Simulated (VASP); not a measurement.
# MgTe (P6_3/mmc) in VASP: settings compared

Aim: see how the results for MgTe move with the level of theory and the settings. Levels: rev-vdW-DF2, BLYP+D3(BJ). Tasks: relaxation of the atoms, single point.

All numbers are computed with VASP 6.6.1; they aren't measurements. Logs are shortened: lines on timing, memory, paths and dates and some standing lists are left out, and cuts for length are marked.

### 1 The structure

It takes space group P6_3/mmc (No. 194, hexagonal). Conventional cell: a = 4.214 Å, b = 4.214 Å, c = 6.862 Å, α = 90.00°, β = 90.00°, γ = 120.00°. Te (site symmetry -6m2) has 6 Mg at 2.98 Å as nearest neighbours. Mg (site symmetry -3m) has 6 Te at 2.98 Å as nearest neighbours.

The cell comes from a database or a generator and needn't be the stable form of this composition.

### 2 Relaxation of the atoms, rev-vdW-DF2 (atoms moved at random, drawn with an rms of 0.05 Å)

INCAR reads:

```
SYSTEM = MgTe
  AGGAC = 0.0
  ALGO = Normal
  EDIFF = 1E-7
  EDIFFG = -0.02
  ENCUT = 550
  GGA = MK
  IBRION = 2
  ISIF = 2
  ISMEAR = 0
  LASPH = .TRUE.
  LCHARG = .FALSE.
  LREAL = .FALSE.
  LUSE_VDW = .TRUE.
  LWAVE = .FALSE.
  NELM = 60
  NSW = 60
  PARAM1 = 0.1234
  PARAM2 = 0.711357
  PREC = Accurate
  SIGMA = 0.05
  ZAB_VDW = -1.8867
```

KPOINTS reads:

```
k-points
0
G
  7 7 4
  0 0 0
```

POSCAR reads:

```
MgTe
1.0
    4.2142942202      0.0000000000      0.0000000000
   -2.1071471101      3.6496858537      0.0000000000
    0.0000000000      0.0000000000      6.8621117800
Te Mg
2 2
Selective dynamics
Direct
    0.6729320000      0.3411820000      0.7564310000  F F F
    0.3357270000      0.6699630000      0.2527250000  T T T
    0.0001820000     -0.0059700000      0.0008910000  T T T
    0.0090230000      0.0057670000      0.5014470000  T T T
```

Potentials or basis: VASP PAW PBE potentials, release 64 (Te_GW, Mg_GW).

Run with:

```console
$ cat potpaw_PBE.64/Te_GW/POTCAR potpaw_PBE.64/Mg_GW/POTCAR > POTCAR
$ mpirun -np 1 vasp_std > vasp.out
```

OUTCAR:

```text
SYSTEM = MgTe
   EDIFF = 1E-7
   EDIFFG = -0.02
   ENCUT = 550
   GGA = MK
   IBRION = 2
   ISIF = 2
   ISMEAR = 0
   LASPH = .TRUE.
   LREAL = .FALSE.
   NELM = 60
   NSW = 60
   PREC = Accurate

 ion  position               nearest neighbor table
   1  0.673  0.341  0.756-   3 2.91   3 2.97   3 2.98   4 2.99   4 2.99   4 3.01
   2  0.336  0.670  0.253-   4 2.96   3 2.96   4 2.96   3 2.98   4 2.99   3 3.01
   3  0.000  0.994  0.001-   1 2.91   2 2.96   1 2.97   2 2.98   1 2.98   2 3.01
   4  0.009  0.006  0.501-   2 2.96   2 2.96   1 2.99   1 2.99   2 2.99   1 3.01

  LATTYP: Found a hexagonal cell.
 ALAT       =     4.2142942202
 C/A-ratio  =     1.6282944240

  Lattice vectors:

 A1 = (   4.2142942202,   0.0000000000,   0.0000000000)
 A2 = (  -2.1071471101,   3.6496858537,   0.0000000000)
 A3 = (   0.0000000000,   0.0000000000,   6.8621117800)

Analysis of symmetry for initial positions (statically):
=====================================================================
 Subroutine PRICEL returns:
 Original cell was already a primitive cell.

 Routine SETGRP: Setting up the symmetry group for a
 hexagonal supercell.

 Subroutine GETGRP returns: Found  1 space group operations
 (whereof  1 operations were pure point group operations)
 out of a pool of 24 trial point group operations.

The static configuration has the point symmetry C_1 .

Analysis of symmetry for dynamics (positions and initial velocities):
=====================================================================
 Subroutine PRICEL returns:
 Original cell was already a primitive cell.

 Routine SETGRP: Setting up the symmetry group for a
 hexagonal supercell.

 Subroutine GETGRP returns: Found  1 space group operations
 (whereof  1 operations were pure point group operations)
 out of a pool of 24 trial point group operations.

The dynamic configuration has the point symmetry C_1 .

Analysis of constrained symmetry for selective dynamics:
=====================================================================
 Subroutine PRICEL returns:
 Original cell was already a primitive cell.

 Routine SETGRP: Setting up the symmetry group for a
 hexagonal supercell.

 Subroutine GETGRP returns: Found  1 space group operations
 (whereof  1 operations were pure point group operations)
 out of a pool of 24 trial point group operations.

The constrained configuration has the point symmetry C_1 .

 Subroutine INISYM returns: Found  1 space group operations
 (whereof  1 operations are pure point group operations),
 and found     1 'primitive' translations

----------------------------------------------------------------------------------------

                                     Primitive cell

  volume of cell :     105.5451

  direct lattice vectors                    reciprocal lattice vectors
     4.214294220  0.000000000  0.000000000     0.237287657  0.136998092  0.000000000
    -2.107147110  3.649685854  0.000000000     0.000000000  0.273996185  0.000000000
     0.000000000  0.000000000  6.862111780     0.000000000  0.000000000  0.145727734

  length of vectors
     4.214294220  4.214294220  6.862111780     0.273996185  0.273996185  0.145727734

  position of ions in fractional coordinates (direct lattice)
     0.672932000  0.341182000  0.756431000
     0.335727000  0.669963000  0.252725000
     0.000182000  0.994030000  0.000891000
     0.009023000  0.005767000  0.501447000

  ion indices of the primitive-cell ions
   primitive index   ion index
                 1           1
                 2           2
                 3           3
                 4           4

----------------------------------------------------------------------------------------

 KPOINTS: k-points

Automatic generation of k-mesh.
 Grid dimensions read from file:
 generate k-points for:    7    7    4

 Generating k-lattice:

  Cartesian coordinates                     Fractional coordinates (reciprocal lattice)
     0.033898237  0.019571156  0.000000000     0.142857143  0.000000000  0.000000000
     0.000000000  0.039142312  0.000000000     0.000000000  0.142857143  0.000000000
     0.000000000  0.000000000  0.036431933     0.000000000  0.000000000  0.250000000

  Length of vectors
     0.039142312  0.039142312  0.036431933

  Shift w.r.t. Gamma in fractional coordinates (k-lattice)
     0.000000000  0.000000000  0.000000000

 Subroutine IBZKPT returns following result:
 ===========================================

 Found     99 irreducible k-points:

 Following reciprocal coordinates:
            Coordinates               Weight
  0.000000  0.000000  0.000000      1.000000
  0.142857 -0.000000  0.000000      2.000000
  0.000000  0.142857  0.000000      2.000000
 -0.142857  0.142857  0.000000      2.000000
  0.285714  0.000000  0.000000      2.000000
  0.000000  0.285714  0.000000      2.000000
[... 16 lines left out ...]
  0.285714  0.285714  0.000000      2.000000
 -0.285714 -0.428571  0.000000      2.000000
 [... further k-points ...]
   k-points           NKPTS =     99   k-points in BZ     NKDIM =     99   number of bands    NBANDS=     12
   number of dos      NEDOS =    301   number of ions     NIONS =      4
   total plane-waves  NPLWV =  55296
   dimension x,y,z NGX =    32 NGY =   32 NGZ =   54
   dimension x,y,z NGXF=    64 NGYF=   64 NGZF=  108
   ions per type =               2   2
   NGX,Y,Z   is equivalent  to a cutoff of  12.62, 12.62, 13.08 a.u.
   NGXF,Y,Z  is equivalent  to a cutoff of  25.25, 25.25, 26.16 a.u.
 SYSTEM =  MgTe
   PREC   = accura    normal or accurate (medium, high low for compatibility)
   ISTART =      0    job   : 0-new  1-cont  2-samecut
   ICHARG =      2    charge: 1-file 2-atom 10-const
   ISPIN  =      1    spin polarized calculation?
   LNONCOLLINEAR =      F non collinear calculations
   LSORBIT =      F    spin-orbit coupling
   LASPH  =      T    aspherical Exc in radial PAW
   ENCUT  =  550.0 eV  40.42 Ry    6.36 a.u.   8.06  8.06 13.12*2*pi/ulx,y,z
   NELM   =     60;   NELMIN=  2; NELMDL= -5     # of ELM steps
   EDIFF  = 0.1E-06   stopping-criterion for ELM
   LREAL  =      F    real-space projection
   EDIFFG = -.2E-01   stopping-criterion for IOM
   NSW    =     60    number of steps for IOM
   IBRION =      2    ionic relax: 0-MD 1-quasi-New 2-CG
   NFREE  =      1    steps in history (QN), initial steepest desc. (CG)
   ISIF   =      2    stress and relaxation
   ISYM   =      2    0-nonsym 1-usesym 2-fastsym
   POTIM  = 0.5000    time-step for ionic-motion
   TEBEG  =    0.0;   TEEND  =   0.0 temperature during run
   PSTRESS=    0.0 pullay stress
   NELECT =      16.0000    total number of electrons
   NUPDOWN=      -1.0000    fix difference up-down
   EMIN   =  10.00;   EMAX   =-10.00  energy-range for DOS
   EFERMI =   0.00;   METHOD = LEGACY
   ISMEAR =     0;   SIGMA  =   0.05  broadening in eV -4-tet -1-fermi 0-gaus
   EFERMI_NEDOS =   21; number of points for ismear=-14 and -15
   IALGO  =     38    algorithm
   IMIX   =      4    mixing-type and parameters
     AMIX     =   0.40;   BMIX     =  1.00
     AMIX_MAG =   1.60;   BMIX_MAG =  1.00
  volume/ion in A,a.u.               =      26.39       178.06
  Fermi-wavevector in a.u.,A,eV,Ry     =   0.872909  1.649558 10.367224  0.761969
  Thomas-Fermi vector in A             =   1.992225
   LORBIT       =      0    0 simple, 1 ext, 2 COOP (PROOUT), +10 PAW based schemes
   GGA     = MK    functional components
   LHFCALC =     F    Hartree Fock is set to
   AEXX    =    0.0000 exact exchange contribution
   IVDW_NL    =     1    kernel type
   BPARAM     = 6.3000
   IVDW    =     0    specifies the selected vdW correction
   LEPSILON=     F    determine dielectric tensor
   LRPA    =     F    only Hartree local field effects (RPA)
 conjugate gradient relaxation of ions
 non-spin polarized calculation
 Gauss-broadening in eV      SIGMA  =   0.05
  energy-cutoff  :      550.00
  volume of cell :      105.55
 maximum number of plane-waves:      3108
   NGX = 17   NGY = 17   NGZ = 27

--------------------------------------- Ionic step        1  -------------------------------------------

 number of electron      16.0000000 magnetization

 Free energy of the ion-electron system (eV)
  ---------------------------------------------------
  ext. energy  EPLUGINS =         0.00000000
  ---------------------------------------------------
  free energy    TOTEN  =        -6.98526751 eV

  energy without entropy =       -6.98526751  energy(sigma->0) =       -6.98526751

------------------------ aborting loop because EDIFF is reached ----------------------------------------

  FORCE on cell =-STRESS in cart. coord.  units (eV):
  Direction    XX          YY          ZZ          XY          YZ          ZX
  --------------------------------------------------------------------------------------
  -------------------------------------------------------------------------------------
  Total       -0.2349945     -0.1797604     -0.1757980     -0.0082201      0.0289596     -0.0026560
  in kB       -3.5672215     -2.7287667     -2.6686182     -0.1247813      0.4396079     -0.0403174
  external PRESSURE =      -2.9882022 kB  Pullay stress =       0.0000000 kB
[... 265 lines left out ...]
Total vdW correction in eV:      3.9539630

--------------------------------------- Ionic step        8  -------------------------------------------

 number of electron      16.0000000 magnetization

 Free energy of the ion-electron system (eV)
  ---------------------------------------------------
  ext. energy  EPLUGINS =         0.00000000
  ---------------------------------------------------
  free energy    TOTEN  =        -6.99006762 eV

  energy without entropy =       -6.99006762  energy(sigma->0) =       -6.99006762

 E-fermi :   4.7068     XC(G=0):  -9.0750

 val. band max:        4.4858315488   @ k =   0.0000   0.0000   0.0000
 cond. band min:       5.5362042639   @ k =   0.2857   0.2857   0.0000
 fundamental gap:      1.0503727151
 Fermi energy:         4.7068172925

 k-point     1 :       0.0000    0.0000    0.0000
  band No.  band energies     occupation
      1      -6.9818      2.00000
      2      -5.8671      2.00000
      3      -0.3536      2.00000
      4       3.9172      2.00000
      5       3.9173      2.00000
      6       4.3298      2.00000
      7       4.3422      2.00000
      8       4.4858      2.00000
      9       6.3497      0.00000
     10       7.4982      0.00000
     11       9.6954      0.00000
     12       9.8369      0.00000
[... 331 lines left out ...]
 k-point    24 :      -0.2857   -0.4286    0.0000
  band No.  band energies     occupation
      1      -5.7554      2.00000
      2      -5.5218      2.00000
      3       0.0010      2.00000
      4       1.3100      2.00000
      5       1.8468      2.00000
      6       1.9659      2.00000
      7       2.1710      2.00000
      8       2.7581      2.00000
      9       5.5384      0.00000
     10       9.6805      0.00000
     11      10.0385      0.00000
     12      10.5905      0.00000

 [... further k-points ...]

------------------------ aborting loop because EDIFF is reached ----------------------------------------

  FORCE on cell =-STRESS in cart. coord.  units (eV):
  Direction    XX          YY          ZZ          XY          YZ          ZX
  --------------------------------------------------------------------------------------
  -------------------------------------------------------------------------------------
  Total       -0.2307425     -0.2231478     -0.1977574      0.0016544     -0.0000051      0.0000428
  in kB       -3.5026764     -3.3873883     -3.0019622      0.0251142     -0.0000777      0.0006503
  external PRESSURE =      -3.2973423 kB  Pullay stress =       0.0000000 kB
[... 19 lines left out ...]
  FREE ENERGIE OF THE ION-ELECTRON SYSTEM (eV)
  ---------------------------------------------------
  free  energy   TOTEN  =        -6.9900676178 eV

  energy  without entropy=       -6.9900676178  energy(sigma->0) =       -6.99006762

Total vdW correction in eV:      3.9539568

 reached required accuracy - stopping structural energy minimisation
```

It took 12 min on 1 thread of AMD EPYC 7R13 (Zen 3), shared host; peak memory 0.61 GiB.

Results:

```yaml
Free_energy: -6.9901 eV
Energy_gained_by_relaxing: 1.2 meV/atom
Ionic_steps: 8
Pressure_after_relaxing: -0.3 GPa
Band_gap_on_the_k_mesh: 1.05 eV, indirect (least direct gap 1.86 eV)
```

The path:
```
step  energy change (eV)  largest force (eV/Å)  pressure (GPa)
   1              0.0000                0.1610           -0.30
   2             -0.0009                0.1483           -0.30
   3             -0.0028                0.1116           -0.32
   4             -0.0029                0.0881           -0.32
   5             -0.0034                0.0741           -0.32
   6             -0.0041                0.0576           -0.32
   7             -0.0045                0.0423           -0.33
   8             -0.0048                0.0187           -0.33
```

Final structure:
```cif
data_structure
_symmetry_space_group_name_H-M 'P 1'
_symmetry_Int_Tables_number 1
_cell_length_a 4.2143
_cell_length_b 4.2143
_cell_length_c 6.8621
_cell_angle_alpha 90.000
_cell_angle_beta 90.000
_cell_angle_gamma 120.000
_cell_volume 105.55
loop_
_atom_site_label
_atom_site_type_symbol
_atom_site_fract_x
_atom_site_fract_y
_atom_site_fract_z
_atom_site_occupancy
Te1 Te 0.67293 0.34118 0.75643 1
Te2 Te 0.33940 0.67308 0.25608 1
Mg1 Mg 0.00638 0.00777 0.00565 1
Mg2 Mg 0.00538 0.00588 0.50596 1
```

Levels at points of the mesh, in eV from the valence-band top:
```
           k point  band 4  band 5  band 6  band 7  band 8  band 9  band 10  band 11  band 12
(0.00, 0.00, 0.00)   -0.57   -0.57   -0.16   -0.14    0.00    1.86     3.01     5.21     5.35
(0.00, 0.00, 0.50)   -2.96   -0.36   -0.35   -0.35   -0.34    3.00     3.01     5.03     5.04
```

Caveat: the PAW data sets were made with another functional, which shifts forces and pressure a little; spin-orbit coupling is left out, which moves the levels of the heavy elements; an odd mesh through Γ misses points on the zone boundary, where band edges often lie.

### 3 Single point, BLYP+D3(BJ), spin-orbit coupling, no magnetisation

run.py reads:

```python
from ase.calculators.vasp import Vasp
from ase.dft.bandgap import bandgap
from ase.io import read

atoms = read('POSCAR')
calc = Vasp(
    directory='calc',
    xc='blyp',
    pp='PBE',
    setups='materialsproject',
    prec='Accurate',
    encut=520,
    ediff=1e-06,
    ismear=-1,
    sigma=0.02,
    lreal=False,
    lasph=True,
    nelm=100,
    algo='Normal',
    isif=2,
    lwave=False,
    lcharg=False,
    lnoncollinear=True,
    lorbit=11,
    lsorbit=True,
    gga_compat=False,
    ivdw=12,
    vdw_s6=1.0,
    vdw_s8=2.6996,
    vdw_a1=0.4298,
    vdw_a2=4.2359,
    kpts=[5, 5, 3],
    gamma=True,
    nelect=27.98,
)
atoms.calc = calc

print('energy (eV):', atoms.get_potential_energy())
print('free energy (eV):', atoms.get_potential_energy(force_consistent=True))
print('forces (eV/A):')
print(atoms.get_forces())
print('stress (eV/A^3, Voigt):', atoms.get_stress())
print('Fermi level (eV):', calc.get_fermi_level())
gap, top, bottom = bandgap(calc)
print('band gap (eV):', gap, 'from (spin, k, band)', top, 'to', bottom)
```

POSCAR reads:

```
MgTe
1.0
    4.2142942202      0.0000000000      0.0000000000
   -2.1071471101      3.6496858537      0.0000000000
    0.0000000000      0.0000000000      6.8621117800
Te Mg
2 2
Direct
    0.6666666667      0.3333333333      0.7500000000
    0.3333333333      0.6666666667      0.2500000000
    0.0000000000      0.0000000000      0.0000000000
    0.0000000000      0.0000000000      0.5000000000
```

Potentials or basis: VASP PAW PBE potentials, release 64 (Te, Mg_pv).

Run with:

```console
$ python run.py
```

Standard output:

```text
energy (eV): -13.99439377
free energy (eV): -13.99456385
forces (eV/A):
[[-1.3e-07  5.4e-07  2.0e-08]
 [ 1.3e-07 -5.4e-07 -2.0e-08]
 [ 0.0e+00  0.0e+00  0.0e+00]
 [ 0.0e+00  0.0e+00  0.0e+00]]
stress (eV/A^3, Voigt): [ 1.74359468e-02  1.74355469e-02  1.81783685e-02 -3.39912587e-08
 -1.90990179e-08 -4.55261917e-07]
Fermi level (eV): 5.04720025
band gap (eV): 0.0 from (spin, k, band) (None, None, None) to (None, None, None)
```

OUTCAR:

```text
ENCUT = 520.000000
   NELECT = 27.980000
   EDIFF = 1.00e-06
   GGA = B5
   PREC = Accurate
   ISIF = 2
   ISMEAR = -1
   LORBIT = 11
   NELM = 100
   IVDW = 12
   LASPH = .TRUE.
   LSORBIT = .TRUE.
   LNONCOLLINEAR = .TRUE.
   LREAL = .FALSE.
 IVDW          = 12

 ion  position               nearest neighbor table
   1  0.667  0.333  0.750-   3 2.98   4 2.98   3 2.98   4 2.98   3 2.98   4 2.98
   2  0.333  0.667  0.250-   3 2.98   4 2.98   3 2.98   4 2.98   3 2.98   4 2.98
[... 1351 lines left out ...]
    1        1.357   2.157   0.014   3.529
    2        1.357   2.157   0.014   3.529
    3        0.151   6.069   0.027   6.247
    4        0.151   6.069   0.027   6.247
--------------------------------------------------
tot          3.017  16.452   0.083  19.552

 magnetization (x)

# of ion       s       p       d       tot
------------------------------------------
    1        0.000   0.000  -0.000   0.000
    2        0.000   0.000  -0.000   0.000
    3        0.000  -0.000  -0.000   0.000
    4        0.000   0.000  -0.000   0.000
--------------------------------------------------
tot          0.000   0.000  -0.000   0.000

 magnetization (y)

# of ion       s       p       d       tot
------------------------------------------
    1        0.000   0.000  -0.000   0.000
    2        0.000   0.000  -0.000   0.000
    3        0.000  -0.000  -0.000   0.000
    4        0.000  -0.000  -0.000   0.000
--------------------------------------------------
tot          0.000   0.000  -0.000   0.000

 magnetization (z)

# of ion       s       p       d       tot
------------------------------------------
    1        0.000   0.000  -0.000   0.000
    2        0.000   0.000  -0.000   0.000
    3       -0.000  -0.000  -0.000  -0.000
    4       -0.000  -0.000  -0.000  -0.000
--------------------------------------------------
tot          0.000   0.000  -0.000   0.000
```

INCAR:

```text
AGGAC = 1.000000
AGGAX = 1.000000
ALDAC = 0.000000
ENCUT = 520.000000
NELECT = 27.980000
SIGMA = 0.020000
VDW_S6 = 1.000000
VDW_S8 = 2.699600
VDW_A1 = 0.429800
VDW_A2 = 4.235900
ALDAX = 1.000000
EDIFF = 1.00e-06
ALGO = Normal
GGA = B5
PREC = Accurate
ISIF = 2
ISMEAR = -1
LORBIT = 11
NELM = 100
IVDW = 12
LASPH = .TRUE.
LCHARG = .FALSE.
LWAVE = .FALSE.
LSORBIT = .TRUE.
LNONCOLLINEAR = .TRUE.
GGA_COMPAT = .FALSE.
LREAL = .FALSE.
```

Run time: 5.1 min. Hardware: 1 thread of AMD EPYC 7R13 (Zen 3), shared host; peak memory 0.53 GiB.

These settings aren't checked as converged (typed here: NELECT = 27.980000): the numbers below hold their error.

What came out:

- Free energy: -13.9946 eV
- Valence electrons inside the program's atomic spheres: Te 3.53; Mg 6.25
- Dispersion energy per atom: -0.888 eV

Caveat: the cell is charged against a uniform background, so pressure and absolute levels hang on convention; the PAW data sets were made with another functional, which shifts forces and pressure a little.
